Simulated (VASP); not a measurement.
The system is Ca3PbO.

```
Pb Ca O
1.0
     4.84700    0.00000    0.00000
     0.00000    4.84700    0.00000
     0.00000    0.00000    4.84700
Pb Ca O
1 3 1
Direct
  0.00000 0.00000 0.00000
  0.50000 0.50000 0.00000
  0.50000 0.00000 0.50000
  0.00000 0.50000 0.50000
  0.50000 0.50000 0.50000
```

Program: VASP 6.6.1. Alike in all runs: level PBE; potentials or basis VASP PAW PBE potentials, release 64 (Pb_d, Ca_sv, O); cell as given; cutoff (eV) 520. Hardware: 1 thread of Intel(R) Xeon(R) 6975P-C (Granite Rapids), on a shared host.

Question: Order these runs on this cell by their wall time, lowest first.
A. task band structure; spin SOC, no magnetisation; k mesh 5 × 5 × 5; smearing fermi-dirac 0.05 eV
B. task band structure; spin off; k mesh 6 × 6 × 6; smearing fermi-dirac 0.05 eV
C. task single point; spin off; k mesh 6 × 6 × 6; smearing gaussian 0.011 eV

Answer: C (27 s), B (120 s), A (630 s).
